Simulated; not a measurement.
# AgI: trial inputs, part 2 of 2

Aim: change settings of a sound input for AgI at random, sound and unsound, see how each run ends, and step back from each failure until it runs.

DFT PBE, scalar-relativistic, plane waves, PAW for the reference; the trials change it, as their inputs show. Earlier steps stand in the parts before.

These settings were drawn at random to show what each does; none of the numbers is a converged property of the crystal.

The input of step 2, to which the differences refer:

```yaml
crystal:
  lattice:
    - [0.0, 3.0845, 3.0845]
    - [3.0845, 0.0, 3.0845]
    - [3.0845, 3.0845, 0.0]
  atoms:
    - { symbol: Ag, position: [0.0, 0.0, 0.0] }
    - { symbol: I, position: [0.5, 0.5, 0.5] }
basis:
  ecutwfc: 420
kpoints:
  mp_grid: { grid: [4, 4, 4] }
hamiltonian:
  xc: pbe
scf:
  occupations: { method: gaussian, width: 0.1 }
output:
  forces: true
  stress: true
  eigenvalues: true
```

**6. Trial 4**

input.yaml, as its differences from that of step 2:

```diff
@@ -9,3 +9,3 @@
 basis:
-  ecutwfc: 420
+  ecutwfc: 520
 kpoints:
@@ -13,5 +13,7 @@
 hamiltonian:
-  xc: pbe
+  xc: pw92
 scf:
-  occupations: { method: gaussian, width: 0.1 }
+  occupations: { method: fermi_dirac }
+  algorithm: density_mixing
+  max_iter: 60
 output:
```

On the command line:

```
dft run input.yaml --threads 1 --pin off --max-ram 1331MiB --backend cpu --events-out ev --progress --plain --runs-dir out
```

Standard output, cut to the lines that bear on the results:

```text
Warning: RAYON_NUM_THREADS=1 ignored (pool sized by the plan → 1); use --threads N
[...]
Pseudopotentials: kind: paw
Pseudopotential: Ag, paw, valence charge 19, recommended cutoff 420 eV (normal), Ag.paw
Pseudopotential: I, paw, valence charge 17, recommended cutoff 420 eV (normal), I.paw
Functional definition: SPW92
[...]
Crystal: 2 atoms, lattice volume = 58.693 Å³
Basis set: ecut = 520 eV, 1591 PW (Γ)
Bands: 22, of which v1, the nominal top of the filled ones, is band 18 counted from 1 (17 counted from 0)
Symmetry: 48 space group operations
Space group: Fm-3m (ITA 225), of the structure as read, at distance tolerance 3.9e-5 Å
k-points: 8 of 64
[...]
SCF iter   1: F=—  HF=-14814.068860 eV  |F-HF|=—  |Δ(HF+E_count)|=         —  Δρ=8.36e-3  dr2=3.13e-2  ethr=1.77e-3  ⟨swp⟩=6.1  Hψ=827  notcnv=0
[...]
SCF iter   6: F=-14814.059111 eV  HF=-14814.059111 eV  |F-HF|=6.50e-8  |Δ(HF+E_count)|=   7.23e-8  Δρ=9.98e-6  dr2=7.20e-8  ethr=2.78e-10  ⟨swp⟩=7.0  Hψ=825  notcnv=0
[...]
SCF converged after 6 iterations
Free energy (F): -14814.059111 eV
[...]
E sigma→0 (E₀):  -14814.053846 eV
Entropy (-TS):   -0.010530 eV (-5.265 meV/atom)
Fermi energy:    8.826358 eV
[...]
--- Forces (eV/Å), atoms counted from 1 ---
  atom   1  Ag    -0.00000000     0.00000000     0.00000000
  atom   2  I      0.00000000    -0.00000000    -0.00000000
[...]
--- Stress (GPa, compression-positive) ---
       -4.929115       0.000000       0.000000
        0.000000      -4.929115      -0.000000
       -0.000000       0.000000      -4.929115
  P = ⅓ Tr σ = -4.9291 GPa (-49.291 kbar)
--- Band table (eV; the first three rows and the last of 8) ---
  k-point 0: bands = ["-81.8587", "-45.4385", "-45.4385", "-45.4385", "-36.0906", "-36.0906", "-36.0895", "-36.0895", "-36.0895", "-4.3601", "5.3374", "5.3374", "5.3813", "5.3813", "5.3813", "7.2295", "7.2295", "7.2295", "9.2072", "16.6832", "16.6832", "16.6832"]
[...]
```

It took 2.2 s on 1 thread of an x86-64 CPU, shared host; peak memory 0.32 GiB.

The run converges in 6 SCF iterations on 8 irreducible k-points: pressure -4.93 GPa, gap between the k-points 0.51 eV.

**7. Trial 5**

Input file input.yaml:

```yaml
crystal:
  lattice:
    - [0.0, 3.2958799526, 3.2958799526]
    - [3.2958799526, 0.0, 3.2958799526]
    - [3.2958799526, 3.2958799526, 0.0]
  atoms:
    - { symbol: Ag, position: [0.0, 0.0, 0.0] }
    - { symbol: I, position: [0.5, 0.5, 0.5] }
  symmetry: { detect: true }
basis:
  ecutwfc: "22 Ry"
kpoints:
  mp_grid: { grid: [4, 4, 4] }
hamiltonian:
  xc: pbe
  dispersion: d3bj
scf:
  occupations: { method: gaussian, width: 0.1 }
output:
  forces: true
  stress: true
  eigenvalues: true
```

On the command line:

```
dft run input.yaml --threads 1 --pin off --max-ram 1331MiB --backend cpu --events-out ev --progress --plain --runs-dir out
```

Standard output, cut to the lines that bear on the results:

```text
Warning: basis.ecutwfc = 299.325248705868 eV is below the records' recommended 420 eV, and the density's cutoff is lower with it unless basis.ecutrho_ratio is high enough to keep the records' density cutoff: compare with a run at a higher cutoff
Warning: RAYON_NUM_THREADS=1 ignored (pool sized by the plan → 1); use --threads N
[...]
Pseudopotentials: kind: paw
Pseudopotential: Ag, paw, valence charge 19, recommended cutoff 420 eV (normal), Ag.paw
Pseudopotential: I, paw, valence charge 17, recommended cutoff 420 eV (normal), I.paw
Functional definition: PBE
[...]
Crystal: 2 atoms, lattice volume = 71.605 Å³
Basis set: ecut = 299.325248705868 eV, 869 PW (Γ), exchange–correlation on 54×54×54 points (8 copies of the dense FFT grid, shifted against one another)
Bands: 22, of which v1, the nominal top of the filled ones, is band 18 counted from 1 (17 counted from 0)
Symmetry: 48 space group operations
Space group: Fm-3m (ITA 225), of the structure as read, at distance tolerance 4.2e-5 Å
k-points: 8 of 64
[...]
SCF iter   1: F=—  HF=-15104.040177 eV  |F-HF|=—  |Δ(HF+E_count)|=         —  Δρ=3.67e-3  dr2=3.01e-3  ethr=1.77e-3  ⟨swp⟩=5.2  Hψ=800  notcnv=0
[...]
SCF iter   6: F=-15104.039848 eV  HF=-15104.039848 eV  |F-HF|=1.88e-8  |Δ(HF+E_count)|=   2.06e-6  Δρ=4.95e-6  dr2=7.86e-9  ethr=2.78e-10  ⟨swp⟩=7.0  Hψ=784  notcnv=0
[...]
SCF converged after 6 iterations
Free energy (F): -15104.039848 eV
[...]
E sigma→0 (E₀):  -15104.039848 eV
Fermi energy:    6.251089 eV
[...]
--- Forces (eV/Å), atoms counted from 1 ---
  atom   1  Ag    -0.00000000     0.00000000     0.00000000
  atom   2  I      0.00000000    -0.00000000     0.00000000
[...]
--- Stress (GPa, compression-positive) ---
       -5.439237      -0.000000      -0.000000
       -0.000000      -5.439237       0.000000
       -0.000000      -0.000000      -5.439237
  P = ⅓ Tr σ = -5.4392 GPa (-54.392 kbar)
--- Band table (eV; the first three rows and the last of 8) ---
  k-point 0: bands = ["-84.2197", "-47.7280", "-47.7280", "-47.7280", "-38.2556", "-38.2556", "-38.2556", "-38.2550", "-38.2550", "-5.9422", "3.2945", "3.2945", "3.3260", "3.3260", "3.3260", "4.9995", "4.9995", "4.9995", "6.6951", "14.0973", "14.0973", "14.0973"]
[...]
```

Wall time 1.7 s (1 thread of an x86-64 CPU, shared host); peak memory 0.31 GiB.

The run converges in 6 SCF iterations on 8 irreducible k-points: pressure -5.44 GPa, gap between the k-points 0.91 eV. It warns that the cutoff lies under the recommended one.

**8. Trial 6**

input.yaml, as its differences from that of step 2:

```diff
@@ -9,7 +9,7 @@
 basis:
-  ecutwfc: 420
+  ecutwfc: "21 Ha"
 kpoints:
-  mp_grid: { grid: [4, 4, 4] }
+  mp_grid: { kspacing: 1.1 }
 hamiltonian:
-  xc: pbe
+  xc: rpbe
 scf:
```

On the command line:

```
dft run input.yaml --threads 1 --pin off --max-ram 1331MiB --backend cpu --events-out ev --progress --plain --runs-dir out
```

Standard output, cut to the lines that bear on the results:

```text
[...]
SCF converged after 7 iterations
Free energy (F): -15119.842174 eV
[...]
E sigma→0 (E₀):  -15119.842174 eV
Entropy (-TS):   -0.000001 eV (-0.001 meV/atom)
Fermi energy:    9.457382 eV
[...]
--- Forces (eV/Å), atoms counted from 1 ---
  atom   1  Ag    -0.00000000    -0.00000000     0.00000000
  atom   2  I      0.00000000    -0.00000000    -0.00000000
[...]
--- Stress (GPa, compression-positive) ---
        8.495848       0.000000       0.000000
        0.000000       8.495848      -0.000000
       -0.000000       0.000000       8.495848
  P = ⅓ Tr σ = 8.4958 GPa (84.958 kbar)
--- Band table (eV) ---
  k-point 0: bands = ["-81.5730", "-45.1137", "-45.1137", "-45.1137", "-35.0578", "-35.0578", "-35.0550", "-35.0550", "-35.0550", "-3.4457", "5.7549", "5.7549", "5.7847", "5.7847", "5.7847", "7.9508", "7.9508", "7.9508", "10.1872", "17.3047", "17.3047", "17.3047"]
[...]
```

Wall time 2 s (1 thread of an x86-64 CPU, shared host); peak memory 0.33 GiB.

The run converges in 7 SCF iterations on 3 irreducible k-points: pressure 8.50 GPa, gap between the k-points 0.66 eV.

**9. Trial 7**

input.yaml, as its differences from that of step 2:

```diff
@@ -9,3 +9,3 @@
 basis:
-  ecutwfc: 420
+  ecutwfc: "34 Ry"
 kpoints:
```

On the command line:

```
dft run input.yaml --threads 1 --pin off --max-ram 1331MiB --backend cpu --events-out ev --progress --plain --runs-dir out
```

Standard output, cut to the lines that bear on the results:

```text
[...]
SCF converged after 6 iterations
Free energy (F): -15103.782943 eV
[...]
E sigma→0 (E₀):  -15103.782943 eV
Entropy (-TS):   -0.000000 eV (-0.000 meV/atom)
Fermi energy:    9.190211 eV
[...]
--- Forces (eV/Å), atoms counted from 1 ---
  atom   1  Ag    -0.00000000     0.00000000    -0.00000000
  atom   2  I      0.00000000    -0.00000000    -0.00000000
[...]
--- Stress (GPa, compression-positive) ---
        0.172025       0.000000       0.000000
       -0.000000       0.172025      -0.000000
        0.000000      -0.000000       0.172025
  P = ⅓ Tr σ = 0.1720 GPa (1.720 kbar)
--- Band table (eV; the first three rows and the last of 8) ---
  k-point 0: bands = ["-81.6568", "-45.1777", "-45.1777", "-45.1777", "-35.8093", "-35.8093", "-35.8085", "-35.8085", "-35.8085", "-3.9413", "5.7008", "5.7008", "5.7441", "5.7441", "5.7441", "7.5566", "7.5566", "7.5566", "9.8030", "17.0290", "17.0290", "17.0290"]
[...]
```

Run time: 2 s. Hardware: 1 thread of an x86-64 CPU, shared host; peak memory 0.33 GiB.

The run converges in 6 SCF iterations on 8 irreducible k-points: energy 0.96 meV per atom below the reference, pressure 0.17 GPa, gap between the k-points 0.72 eV.

**10. Results**

What follows sums up all 2 parts.

```
trial                                                                            keys drawn  first outcome  set back  last run, energy against the reference (per atom)  its CPU time
    1                                               the wavefunction cutoff, the functional      converged      none                                                n/a         1.6 s
    2               the Hubbard term, the charge, the k-points, the mixing, the occupations      converged      none                                                n/a         3.9 s
    3                                           the k-points, the mixing, the spin settings      converged      none                                           -182 meV         2.9 s
    4                  the wavefunction cutoff, the occupations, the solver, the functional      converged      none                                                n/a         2.2 s
    5  the structure, the dispersion correction, the wavefunction cutoff, the symmetry keys      converged      none                                                n/a         1.7 s
    6                                 the wavefunction cutoff, the k-points, the functional      converged      none                                                n/a           2 s
    7                                                               the wavefunction cutoff      converged      none                                          -0.96 meV         1.9 s
```

Of the 7 drawn inputs in this table 7 converged at once. Energies (at zero smearing) are compared only where functional, U, dispersion, potentials, charge, fields and number of atoms are the reference's. These settings were drawn at random to show what each does; none of the numbers is a converged property of the crystal.
